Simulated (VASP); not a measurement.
# AlP (P6_3mc) in VASP: a series of runs

Runs on AlP. Level: LDA. Tasks: single point, relaxation of cell and atoms.

Program: VASP 6.6.1. These are calculated values, not measurements. Logs are shortened: lines on timing, memory, paths and dates and some standing lists are left out, and cuts for length are marked.

### Step 1. The structure

It takes space group P6_3mc (No. 186, hexagonal). The conventional cell has a = 3.888 Å, b = 3.888 Å, c = 6.381 Å, α = 90.00°, β = 90.00°, γ = 120.00°. Around Al (site symmetry 3m) lie 4 P at 2.38 to 2.39 Å. P (site symmetry 3m) has 4 Al at 2.38 to 2.39 Å as nearest neighbours.

Measurements of this composition are mostly on another form, of space group No. 216.

### Step 2. Single point, LDA (relaxed again under DFT LDA, scalar-relativistic, plane waves, PAW)

Input file INCAR:

```
SYSTEM = AlP
PREC = Accurate
ENCUT = 520
EDIFF = 1E-6
ISMEAR = 0
SIGMA = 0.02
LREAL = .False.
LASPH = .True.
NELM = 100
ALGO = Normal
ISIF = 2
LWAVE = .False.
LCHARG = .False.
GGA = CA
NBANDS = 16
```

Input file KPOINTS:

```
Automatic mesh
0
Gamma
  9 9 4
  0 0 0
```

Input file POSCAR:

```
AlP
1.0
    3.8342233350      0.0000000000      0.0000000000
   -1.9171116675      3.3205348119      0.0000000000
    0.0000000000      0.0000000000      6.2979566697
Al P
2 2
Direct
    0.3333333333      0.6666666667      0.0001456810
    0.6666666667      0.3333333333      0.5001456810
    0.3333333333      0.6666666667      0.3748543190
    0.6666666667      0.3333333333      0.8748543190
```

Potentials or basis: VASP PAW LDA potentials, release 64 (Al, P).

On the command line:

```bash
> cat potpaw_LDA.64/Al/POTCAR potpaw_LDA.64/P/POTCAR > POTCAR
> mpirun -np 1 vasp_std > vasp.out
```

OUTCAR:

```text
SYSTEM = AlP
   PREC = Accurate
   ENCUT = 520
   EDIFF = 1E-6
   ISMEAR = 0
   LREAL = .False.
   LASPH = .True.
   NELM = 100
   ISIF = 2
   GGA = CA

 ion  position               nearest neighbor table
   1  0.333  0.667  0.000-   4 2.35   4 2.35   4 2.35   3 2.36
   2  0.667  0.333  0.500-   3 2.35   3 2.35   3 2.35   4 2.36
   3  0.333  0.667  0.375-   2 2.35   2 2.35   2 2.35   1 2.36
   4  0.667  0.333  0.875-   1 2.35   1 2.35   1 2.35   2 2.36

  LATTYP: Found a hexagonal cell.
 ALAT       =     3.8342233350
 C/A-ratio  =     1.6425638570

  Lattice vectors:

 A1 = (   3.8342233350,   0.0000000000,   0.0000000000)
 A2 = (  -1.9171116675,   3.3205348119,   0.0000000000)
 A3 = (   0.0000000000,   0.0000000000,   6.2979566697)

Analysis of symmetry for initial positions (statically):
=====================================================================
 Subroutine PRICEL returns:
 Original cell was already a primitive cell.

 Routine SETGRP: Setting up the symmetry group for a
 hexagonal supercell.

 Subroutine GETGRP returns: Found 12 space group operations
 (whereof  6 operations were pure point group operations)
 out of a pool of 24 trial point group operations.

The static configuration has the point symmetry C_3v.
 The point group associated with its full space group is C_6v.

Analysis of symmetry for dynamics (positions and initial velocities):
=====================================================================
 Subroutine PRICEL returns:
 Original cell was already a primitive cell.

 Routine SETGRP: Setting up the symmetry group for a
 hexagonal supercell.

 Subroutine GETGRP returns: Found 12 space group operations
 (whereof  6 operations were pure point group operations)
 out of a pool of 24 trial point group operations.

The dynamic configuration has the point symmetry C_3v.
 The point group associated with its full space group is C_6v.

 Subroutine INISYM returns: Found 12 space group operations
 (whereof  6 operations are pure point group operations),
 and found     1 'primitive' translations

----------------------------------------------------------------------------------------

                                     Primitive cell

  volume of cell :      80.1835

  direct lattice vectors                    reciprocal lattice vectors
     3.834223335  0.000000000  0.000000000     0.260809012  0.150578153  0.000000000
    -1.917111667  3.320534812  0.000000000     0.000000000  0.301156307  0.000000000
     0.000000000  0.000000000  6.297956670     0.000000000  0.000000000  0.158781658

  length of vectors
     3.834223335  3.834223335  6.297956670     0.301156307  0.301156307  0.158781658

  position of ions in fractional coordinates (direct lattice)
     0.333333333  0.666666667  0.000145681
     0.666666667  0.333333333  0.500145681
     0.333333333  0.666666667  0.374854319
     0.666666667  0.333333333  0.874854319

  ion indices of the primitive-cell ions
   primitive index   ion index
                 1           1
                 2           2
                 3           3
                 4           4

----------------------------------------------------------------------------------------

 KPOINTS: Automatic mesh

Automatic generation of k-mesh.
 Grid dimensions read from file:
 generate k-points for:    9    9    4

 Generating k-lattice:

  Cartesian coordinates                     Fractional coordinates (reciprocal lattice)
     0.028978779  0.016730906  0.000000000     0.111111111  0.000000000  0.000000000
     0.000000000  0.033461812  0.000000000     0.000000000  0.111111111  0.000000000
     0.000000000  0.000000000  0.039695414     0.000000000  0.000000000  0.250000000

  Length of vectors
     0.033461812  0.033461812  0.039695414

  Shift w.r.t. Gamma in fractional coordinates (k-lattice)
     0.000000000  0.000000000  0.000000000

 Subroutine IBZKPT returns following result:
 ===========================================

 Found     36 irreducible k-points:

 Following reciprocal coordinates:
            Coordinates               Weight
  0.000000  0.000000  0.000000      1.000000
  0.111111  0.000000  0.000000      6.000000
  0.222222  0.000000  0.000000      6.000000
  0.333333 -0.000000  0.000000      6.000000
  0.444444  0.000000  0.000000      6.000000
  0.111111  0.111111  0.000000      6.000000
[... 16 lines left out ...]
  0.333333  0.222222  0.250000     24.000000
  0.333333  0.333333  0.250000      4.000000
 [... further k-points ...]
   k-points           NKPTS =     36   k-points in BZ     NKDIM =     36   number of bands    NBANDS=     16
   number of dos      NEDOS =    301   number of ions     NIONS =      4
   total plane-waves  NPLWV =  43200
   dimension x,y,z NGX =    30 NGY =   30 NGZ =   48
   dimension x,y,z NGXF=    60 NGYF=   60 NGZF=   96
   ions per type =               2   2
   NGX,Y,Z   is equivalent  to a cutoff of  13.01, 13.01, 12.67 a.u.
   NGXF,Y,Z  is equivalent  to a cutoff of  26.02, 26.02, 25.34 a.u.
 SYSTEM =  AlP
   PREC   = accura    normal or accurate (medium, high low for compatibility)
   ISTART =      0    job   : 0-new  1-cont  2-samecut
   ICHARG =      2    charge: 1-file 2-atom 10-const
   ISPIN  =      1    spin polarized calculation?
   LNONCOLLINEAR =      F non collinear calculations
   LSORBIT =      F    spin-orbit coupling
   LASPH  =      T    aspherical Exc in radial PAW
   ENCUT  =  520.0 eV  38.22 Ry    6.18 a.u.   7.13  7.13 11.71*2*pi/ulx,y,z
   NELM   =    100;   NELMIN=  2; NELMDL= -5     # of ELM steps
   EDIFF  = 0.1E-05   stopping-criterion for ELM
   LREAL  =      F    real-space projection
   EDIFFG = 0.1E-04   stopping-criterion for IOM
   NSW    =      0    number of steps for IOM
   IBRION =     -1    ionic relax: 0-MD 1-quasi-New 2-CG
   NFREE  =      0    steps in history (QN), initial steepest desc. (CG)
   ISIF   =      2    stress and relaxation
   ISYM   =      2    0-nonsym 1-usesym 2-fastsym
   POTIM  = 0.5000    time-step for ionic-motion
   TEBEG  =    0.0;   TEEND  =   0.0 temperature during run
   PSTRESS=    0.0 pullay stress
   NELECT =      16.0000    total number of electrons
   NUPDOWN=      -1.0000    fix difference up-down
   EMIN   =  10.00;   EMAX   =-10.00  energy-range for DOS
   EFERMI =   0.00;   METHOD = LEGACY
   ISMEAR =     0;   SIGMA  =   0.02  broadening in eV -4-tet -1-fermi 0-gaus
   EFERMI_NEDOS =   21; number of points for ismear=-14 and -15
   IALGO  =     38    algorithm
   IMIX   =      4    mixing-type and parameters
     AMIX     =   0.40;   BMIX     =  1.00
     AMIX_MAG =   1.60;   BMIX_MAG =  1.00
  volume/ion in A,a.u.               =      20.05       135.28
  Fermi-wavevector in a.u.,A,eV,Ry     =   0.956650  1.807807 12.451772  0.915179
  Thomas-Fermi vector in A             =   2.085597
   LORBIT       =      0    0 simple, 1 ext, 2 COOP (PROOUT), +10 PAW based schemes
   GGA     = CA    functional components
   LHFCALC =     F    Hartree Fock is set to
   AEXX    =    0.0000 exact exchange contribution
   IVDW    =     0    specifies the selected vdW correction
   LEPSILON=     F    determine dielectric tensor
   LRPA    =     F    only Hartree local field effects (RPA)
 non-spin polarized calculation
 Gauss-broadening in eV      SIGMA  =   0.02
  energy-cutoff  :      520.00
  volume of cell :       80.18
 maximum number of plane-waves:      2208
 NGX is ok and might be reduce to    30
   NGX = 15   NGY = 15   NGZ = 23

 number of electron      16.0000000 magnetization

 Free energy of the ion-electron system (eV)
  ---------------------------------------------------
  ext. energy  EPLUGINS =         0.00000000
  ---------------------------------------------------
  free energy    TOTEN  =       -22.81305705 eV

  energy without entropy =      -22.81305705  energy(sigma->0) =      -22.81305705

 E-fermi :   4.8138     XC(G=0):  -9.4999

 val. band max:        4.6939973548   @ k =   0.0000   0.0000   0.0000
 cond. band min:       6.5165773372   @ k =   0.4444   0.0000   0.0000
 fundamental gap:      1.8225799824
 Fermi energy:         4.8137688680

 k-point     1 :       0.0000    0.0000    0.0000
  band No.  band energies     occupation
      1      -7.0160      2.00000
      2      -5.2812      2.00000
      3      -1.0761      2.00000
      4       3.7439      2.00000
      5       3.7440      2.00000
      6       4.5686      2.00000
[... 8 lines left out ...]
     15      10.4505      0.00000
     16      11.8332      0.00000

 k-point     2 :       0.1111    0.0000    0.0000
  band No.  band energies     occupation
      1      -6.8916      2.00000
      2      -5.1868      2.00000
      3      -0.9653      2.00000
      4       2.8901      2.00000
      5       3.5194      2.00000
      6       3.9208      2.00000
[... 8 lines left out ...]
     15      10.9025      0.00000
     16      11.0256      0.00000

 k-point     3 :       0.2222    0.0000    0.0000
  band No.  band energies     occupation
      1      -6.5321      2.00000
      2      -4.9363      2.00000
      3      -0.6762      2.00000
      4       1.5062      2.00000
      5       2.5300      2.00000
      6       3.0772      2.00000
[... 8 lines left out ...]
     15      11.6439      0.00000
     16      11.6958      0.00000

 k-point     4 :       0.3333   -0.0000    0.0000
  band No.  band energies     occupation
      1      -5.9916      2.00000
      2      -4.6572      2.00000
      3      -0.5213      2.00000
      4       0.6701      2.00000
      5       1.2231      2.00000
      6       2.6907      2.00000
[... 8 lines left out ...]
     15      12.1873      0.00000
     16      12.9722      0.00000

 k-point     5 :       0.4444    0.0000    0.0000
  band No.  band energies     occupation
      1      -5.4444      2.00000
      2      -4.5832      2.00000
      3      -0.7771      2.00000
      4       0.2403      2.00000
      5       0.9714      2.00000
      6       2.4776      2.00000
[... 8 lines left out ...]
     15      12.2703      0.00000
     16      13.8653      0.00000

 k-point     6 :       0.1111    0.1111    0.0000
  band No.  band energies     occupation
      1      -6.6493      2.00000
      2      -5.0134      2.00000
      3      -0.7621      2.00000
      4       1.9756      2.00000
      5       2.6998      2.00000
      6       3.3051      2.00000
[... 8 lines left out ...]
     15      10.6023      0.00000
     16      11.2685      0.00000
[... 267 lines left out ...]
 k-point    21 :       0.4444    0.1111    0.2500
  band No.  band energies     occupation
      1      -5.1571      2.00000
      2      -4.6806      2.00000
      3      -0.9090      2.00000
      4      -0.3192      2.00000
      5       1.6480      2.00000
      6       2.2967      2.00000
[... 8 lines left out ...]
     15      13.0855      0.00000
     16      14.2131      0.00000

 k-point    22 :       0.2222    0.2222    0.2500
  band No.  band energies     occupation
      1      -5.5541      2.00000
      2      -4.7575      2.00000
      3      -0.4631      2.00000
      4       0.4018      2.00000
      5       1.6549      2.00000
      6       1.7205      2.00000
[... 8 lines left out ...]
     15      11.1323      0.00000
     16      12.6385      0.00000

 k-point    23 :       0.3333    0.2222    0.2500
  band No.  band energies     occupation
      1      -5.0779      2.00000
      2      -4.6463      2.00000
      3      -0.6566      2.00000
      4      -0.1762      2.00000
      5       1.0674      2.00000
      6       2.1411      2.00000
[... 8 lines left out ...]
     15      12.6211      0.00000
     16      12.9468      0.00000

 k-point    24 :       0.3333    0.3333    0.2500
  band No.  band energies     occupation
      1      -4.7557      2.00000
      2      -4.7557      2.00000
      3      -0.4012      2.00000
      4      -0.4012      2.00000
      5       0.6138      2.00000
      6       1.7819      2.00000
[... 8 lines left out ...]
     15      12.5666      0.00000
     16      12.7908      0.00000

 [... further k-points ...]

------------------------ aborting loop because EDIFF is reached ----------------------------------------

  FORCE on cell =-STRESS in cart. coord.  units (eV):
  Direction    XX          YY          ZZ          XY          YZ          ZX
  --------------------------------------------------------------------------------------
  -------------------------------------------------------------------------------------
  Total        0.0427543      0.0427543      0.0424720      0.0000000      0.0000000      0.0000000
  in kB        0.8542898      0.8542898      0.8486491      0.0000000      0.0000000      0.0000000
  external PRESSURE =       0.8524095 kB  Pullay stress =       0.0000000 kB

 VOLUME and BASIS-vectors are now :
 -----------------------------------------------------------------------------
  energy-cutoff  :      520.00
  volume of cell :       80.18
      direct lattice vectors                 reciprocal lattice vectors
     3.834223335  0.000000000  0.000000000     0.260809012  0.150578153  0.000000000
    -1.917111667  3.320534812  0.000000000     0.000000000  0.301156307  0.000000000
     0.000000000  0.000000000  6.297956670     0.000000000  0.000000000  0.158781658

 POSITION                                       TOTAL-FORCE (eV/Angst)
 -----------------------------------------------------------------------------------
     -0.00000      2.21369      0.00092         0.000000     -0.000000     -0.000124
      1.91711      1.10684      3.14990         0.000000     -0.000000     -0.000124
     -0.00000      2.21369      2.36082        -0.000000      0.000000      0.000124
      1.91711      1.10684      5.50979         0.000000     -0.000000      0.000124
 -----------------------------------------------------------------------------------
    total drift:                               -0.000000      0.000000      0.000049

  FREE ENERGIE OF THE ION-ELECTRON SYSTEM (eV)
  ---------------------------------------------------
  free  energy   TOTEN  =       -22.8130570476 eV

  energy  without entropy=      -22.8130570476  energy(sigma->0) =      -22.81305705
```

Run time: 17 s. Hardware: 1 thread of Intel Xeon Platinum 8559C (Emerald Rapids), shared host; peak memory 0.18 GiB.

What came out:

```yaml
Free_energy: -22.8131 eV
Pressure: 0.1 GPa
Band_gap_on_the_k_mesh: 1.82 eV, indirect (least direct gap 2.34 eV)
```

Caveat: an odd mesh through Γ misses points on the zone boundary, where band edges often lie.

(Part 1 of 2 ends here.)
